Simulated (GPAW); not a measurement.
Wanted: an ASE script for a GPAW 26.7.0 run.

| Quantity | Value |
| --- | --- |
| Task | relaxation of cell and atoms |
| Functional | PBEsol |
| Dispersion | D4 |
| Potentials or basis | PAW data sets generated in the run's folder for this functional |
| Cutoff | 600 eV |
| Basis | pw |
| k mesh | 6 × 6 × 6 |
| Occupations | fermi-dirac, width 0.05 eV |
| Spin | collinear spin, ferromagnetic start |
| Starting moments | [2.0, 2.0, 2.0, 0.0] μB |
| Maxiter | 150 |
| Optimizer | BFGS |
| Fmax | 0.02 eV/Å |
| Max steps | 60 |
| Convergence | density=1e-05 forces=0.0001 |

Crystal: AlCo3.

```
Co Al
1.0
     3.57495    0.00000    0.00000
     0.00000    3.57495    0.00000
     0.00000    0.00000    3.57495
Co Al
3 1
Direct
  0.00000 0.50000 0.50000
  0.50000 0.00000 0.50000
  0.50000 0.50000 0.00000
  0.00000 0.00000 0.00000
```

The cell comes from a database or a generator and needn't be the stable form of this composition.

These files were run (other wordings do the same):

run.py

```python
from ase import Atoms
from ase.calculators.mixing import SumCalculator
from ase.filters import FrechetCellFilter
from ase.io import write
from ase.optimize import BFGS
from dftd4.ase import DFTD4
from gpaw import GPAW, PW, setup_paths

setup_paths.insert(0, '.')

atoms = Atoms(['Co', 'Co', 'Co', 'Al'],
              cell=[[3.574948, 0.0, 0.0],
                    [0.0, 3.574948, 0.0],
                    [0.0, 0.0, 3.574948]],
              scaled_positions=[[0.0, 0.5, 0.5],
                                [0.5, 0.0, 0.5],
                                [0.5, 0.5, 0.0],
                                [0.0, 0.0, 0.0]],
              pbc=True)
atoms.set_initial_magnetic_moments([2.0, 2.0, 2.0, 0.0])

calc = GPAW(mode=PW(600),
            xc='PBEsol',
            kpts={'size': (6, 6, 6), 'gamma': True},
            occupations={'name': 'fermi-dirac', 'width': 0.05},
            nbands=32,
            convergence={'density': 1e-05, 'forces': 0.0001},
            maxiter=150,
            txt='gpaw.txt')
atoms.calc = SumCalculator([calc, DFTD4(method='pbesol')])
opt = BFGS(FrechetCellFilter(atoms), trajectory='relax.traj', logfile='-')
done = opt.run(fmax=0.02, steps=60)
calc.write('gs.gpw')
write('result.traj', atoms)
print('Converged:', done)
print('Cell:', atoms.cell.cellpar().round(4))
print('Volume:', round(atoms.get_volume(), 4))
print(atoms.get_scaled_positions().round(5))
```

Potentials or basis: PAW data sets generated in the run's folder for this functional, pw.

The run is started by

```sh
$ gpaw-setup -f PBEsol Al Co
$ OMP_NUM_THREADS=1 python run.py
```

Results of the run:

* Relaxed volume: 10.84 Å³/atom
* Relaxed cell: a = 3.513 Å, b = 3.513 Å, c = 3.513 Å, α = 90.00°, β = 90.00°, γ = 90.00°
* Space group after relaxing (to 0.05 Å): Pm-3m (No. 221)
* Energy gained by relaxing: 15.9 meV/atom
* Ionic steps: 4
* Pressure after relaxing: 0.0 GPa
* Band gap on the k mesh: none (metal or under the smearing width)
* Net moment: 3.69 μB per cell
* Site moments: Co +1.26; Al -0.05 μB
* Dispersion energy per atom: -0.257 eV

Caveat: each step starts from the last one's moments, so a moment once lost doesn't come back; the real-space grid changes only in steps as the cell moves; pairwise dispersion overbinds metals, which lowers pressure and volume.

Wall time 3 min on 1 thread of Arm Neoverse V1 (shared host), peak memory 0.3 GiB.
